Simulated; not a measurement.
## Varying the input for InCo3N

All trials start from this input:

```yaml
crystal:
  lattice:
    - [3.8271013967, 0.0, 0.0]
    - [0.0, 3.8271013967, 0.0]
    - [0.0, 0.0, 3.8271013967]
  atoms:
    - { symbol: In, position: [0.0, 0.0, 0.0] }
    - { symbol: Co, position: [0.5, 0.5, 0.0], spin: 3.0 }
    - { symbol: Co, position: [0.5, 0.0, 0.5], spin: 3.0 }
    - { symbol: Co, position: [0.0, 0.5, 0.5], spin: 3.0 }
    - { symbol: "N", position: [0.5, 0.5, 0.5] }
basis:
  ecutwfc: 420
kpoints:
  mp_grid: { grid: [4, 4, 4] }
hamiltonian:
  xc: pbe
scf:
  occupations: { method: gaussian, width: 0.1 }
  lower_state_search: "off"
output:
  forces: true
  stress: true
  eigenvalues: true
  populations: true
magnetization:
  spin_polarized: true
```

Command:

```bash
dft run input.yaml --threads 1 --pin off --max-ram 1331MiB --backend cpu --events-out ev --progress --plain --runs-dir out
```

The run converges in 12 SCF iterations on 10 irreducible k-points: pressure 3.09 GPa, no gap, cell moment 2.72 μB. The run took 9.9 s on 1 thread of Arm Neoverse N1 (shared host), peak memory 0.38 GiB.

Settings here are deliberately varied, not converged. Each trial's input is given as a difference from the reference's; energies are extrapolated to zero smearing where there is one, and pressure is positive in compression.

Trial 1:

```diff
 basis:
-  ecutwfc: 420
+  ecutwfc: "22 Ha"
 kpoints:
-  mp_grid: { grid: [4, 4, 4] }
+  mp_grid: { grid: [2, 2, 2], shift: [0.25, 0.25, 0.25] }
 hamiltonian:
+  dispersion: d3bj
```

The run converges in 12 SCF iterations on 4 irreducible k-points: pressure -1.77 GPa, no gap, cell moment 2.99 μB. It took 7.2 s. It warns that the mesh lowers the symmetry.

Trial 2:

```diff
 basis:
-  ecutwfc: 420
+  ecutwfc: "35 Ry"
```

The run converges in 12 SCF iterations on 10 irreducible k-points: energy 2.48 meV per atom below the reference, pressure 3.08 GPa, no gap, cell moment 2.72 μB. It took 12 s.

Trial 3:

```diff
 kpoints:
-  mp_grid: { grid: [4, 4, 4] }
+  mp_grid: { grid: [2, 2, 2], shift: [0.25, 0.25, 0.25] }
```

The run converges in 12 SCF iterations on 4 irreducible k-points: energy 11.1 meV per atom above the reference, pressure 3.94 GPa, no gap, cell moment 2.99 μB. It took 4.9 s. It warns that the mesh lowers the symmetry.

Trial 4:

```diff
 hamiltonian:
-  xc: pbe
+  xc: revpbe
 scf:
+  convergence: { dr2_threshold: "1e-7 eV" }
```

The run converges in 12 SCF iterations on 10 irreducible k-points: pressure 6.72 GPa, no gap, cell moment 2.72 μB. It took 11 s. It warns that the SCF threshold is loose for the stress.

Trial 5:

```diff
 scf:
-  occupations: { method: gaussian, width: 0.1 }
+  occupations: { method: fermi_dirac, width: "0.01 Ry" }
+  max_iter: 300
```

The run converges in 13 SCF iterations on 10 irreducible k-points: energy 4.39 meV per atom above the reference, pressure 3.21 GPa, no gap, cell moment 2.57 μB. It took 10 s.

Trial 6:

```diff
 hamiltonian:
-  xc: pbe
+  xc: pbesol
 scf:
-  occupations: { method: gaussian, width: 0.1 }
+  occupations: { method: tetrahedron }
```

The run converges in 13 SCF iterations on 10 irreducible k-points: pressure -5.74 GPa, no gap, cell moment 2.76 μB. It took 9.5 s. It warns that the printed bands weren't solved further after the SCF; that the state wasn't tested for a lower one; that forces and stress under tetrahedra may miss the energy's slope.

Trial 7:

```diff
 crystal:
   atoms:
-    - { symbol: Co, position: [0.5, 0.5, 0.0], spin: 3.0 }
-    - { symbol: Co, position: [0.5, 0.0, 0.5], spin: 3.0 }
-    - { symbol: Co, position: [0.0, 0.5, 0.5], spin: 3.0 }
+    - { symbol: Co, position: [0.5, 0.5, 0.0], spin: 2.0 }
+    - { symbol: Co, position: [0.5, 0.0, 0.5], spin: 2.0 }
+    - { symbol: Co, position: [0.0, 0.5, 0.5], spin: 2.0 }
 kpoints:
-  mp_grid: { grid: [4, 4, 4] }
+  mp_grid: { grid: [2, 2, 2] }
 scf:
+  mixing: { beta: 0.05, ndim: 6, q_tf: 0.33 }
+  convergence: { dr2_threshold: tight }
+  max_iter: 85
 magnetization:
+  magnetic_field: 100
```

The program refuses the input:

```text
Error: YAML parse error: error: line 22 column 33: expected `<number> [<unit>]`, got `tight`
```

Next try, with these keys changed back:

```diff
 scf:
-  convergence: { dr2_threshold: tight }
```

The run converges in 23 SCF iterations on 4 irreducible k-points: pressure 5.12 GPa, no gap, cell moment 3.74 μB (in the typed magnetic field). It took 6.5 s.

Trial 8:

```diff
 basis:
-  ecutwfc: 420
+  ecutwfc: 500
 hamiltonian:
-  xc: pbe
+  xc: pbesol
```

The run converges in 12 SCF iterations on 10 irreducible k-points: pressure -6.02 GPa, no gap, cell moment 2.72 μB. It took 13 s.